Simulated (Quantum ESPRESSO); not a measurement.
A calculation with Quantum ESPRESSO 7.5 of CuO (Tenorite) (native input, structure typed inline):

Contents of pw.in:

```
&CONTROL
  calculation = 'scf'
  prefix = 'pwscf'
  outdir = './tmp'
  pseudo_dir = './pseudo'
  tprnfor = .true.
  tstress = .true.
  disk_io = 'low'
/
&SYSTEM
  ibrav = 0
  celldm(1) = 8
  nat = 4
  ntyp = 2
  ecutwfc = 55
  ecutrho = 440
  nbnd = 25
  occupations = 'smearing'
  smearing = 'fd'
  degauss = 0.00367493
/
&ELECTRONS
  conv_thr = 8d-10
  electron_maxstep = 120
  mixing_beta = 0.5
/
ATOMIC_SPECIES
Cu    63.5460 Cu.paw.z_11.ld1.psl.v1.0.0-low.upf
O     15.9990 O.pbe-n-kjpaw_psl.0.1.UPF
CELL_PARAMETERS alat
  0.5538432947630  -0.4047320927417   0.0000000000000
  0.5538432947630   0.4047320927417   0.0000000000000
 -0.2032765058352   0.0000000000000   1.1951186408959
ATOMIC_POSITIONS crystal
Cu     0.4968000000    0.0032000000    0.5000000000
Cu     0.0032000000    0.4968000000    0.0000000000
O      0.4056000000    0.5714000000    0.7537000000
O      0.5714000000    0.4056000000    0.2537000000
K_POINTS automatic
10 10 5 0 0 0
```

pp_density.in

```
&INPUTPP
  prefix = 'pwscf'
  outdir = './tmp'
  filplot = 'density.dat'
  plot_num = 0
/
&PLOT
  nfile = 1
  filepp(1) = 'density.dat'
  iflag = 3
  output_format = 6
  fileout = 'density.cube'
/
```

The input pp_potential.in:

```
&INPUTPP
  prefix = 'pwscf'
  outdir = './tmp'
  filplot = 'potential.dat'
  plot_num = 11
/
&PLOT
  nfile = 1
  filepp(1) = 'potential.dat'
  iflag = 3
  output_format = 6
  fileout = 'potential.cube'
/
```

Potentials or basis: SSSP 1.3 efficiency PBE.

The run is started by

```console
$ OMP_NUM_THREADS=1 mpirun -n 2 pw.x -nk 2 -in pw.in > pw.out
$ OMP_NUM_THREADS=1 mpirun -n 1 pp.x -in pp_density.in > pp_density.out
$ OMP_NUM_THREADS=1 mpirun -n 1 pp.x -in pp_potential.in > pp_potential.out
```

Problem. Write the same calculation in another form: ASE script, structure typed inline.

Solution. As run:

File run.py:

```python
import numpy as np
from ase.calculators.espresso import Espresso, EspressoProfile
from ase import Atoms

atoms = Atoms(['Cu', 'Cu', 'O', 'O'],
              cell=[[2.34465, -1.7134, 0.0], [2.34465, 1.7134, 0.0], [-0.8605543552, 0.0, 5.0594363927]],
              scaled_positions=[[0.4968, 0.0032, 0.5], [0.0032, 0.4968, 0.0], [0.4056, 0.5714, 0.7537], [0.5714, 0.4056, 0.2537]],
              pbc=True)

input_data = {
    'control': {'calculation': 'scf', 'prefix': 'pwscf', 'outdir': './tmp', 'tprnfor': True, 'tstress': True, 'disk_io': 'nowf'},
    'system': {'ecutwfc': 55.0, 'ecutrho': 440.0, 'nbnd': 25, 'occupations': 'smearing', 'smearing': 'fd', 'degauss': 0.00367493},
    'electrons': {'conv_thr': 8e-10, 'electron_maxstep': 120, 'mixing_beta': 0.5},
}
pseudopotentials = {'O': 'O.pbe-n-kjpaw_psl.0.1.UPF', 'Cu': 'Cu.paw.z_11.ld1.psl.v1.0.0-low.upf'}
profile = EspressoProfile(command='mpirun -n 2 pw.x -nk 2', pseudo_dir='pseudo')
dft = Espresso(profile=profile, input_data=input_data, pseudopotentials=pseudopotentials, kpts=(10, 10, 5), koffset=(0, 0, 0))
atoms.calc = dft

print(f'energy {atoms.get_potential_energy():.8f} eV')
print('forces (eV/A)')
print(np.round(atoms.get_forces(), 6))
print('stress (eV/A^3, Voigt)')
print(np.round(atoms.get_stress(), 8))
print(f'Fermi level {dft.get_fermi_level():.4f} eV')
```

Potentials or basis: SSSP 1.3 efficiency PBE.

Launch:

```sh
$ OMP_NUM_THREADS=1 python run.py
```

Both were run:

|  | native input, structure typed inline | ASE script, structure typed inline |
| --- | --- | --- |
| Pressure | 5.4 GPa | 5.4 GPa |
| Largest force | 0.775 eV/Å | 0.775 eV/Å |
| Band gap on the k mesh | none (metal or under the smearing width) | none (metal or under the smearing width) |

Keys that steer only the numerical path or the files written may differ.

Caveat: the run has no spin polarisation; semilocal functionals often make such compounds metallic where correlation or magnetic order opens a gap, which also shifts bond lengths.

Run times: of two timed runs behind this (PBE single point; inputs of 4 atoms), the shorter took 1.7 min of wall time and the longer 1.9 min, on 2 MPI ranks of AMD EPYC (Zen 3). The hosts were shared, so the times are rough.
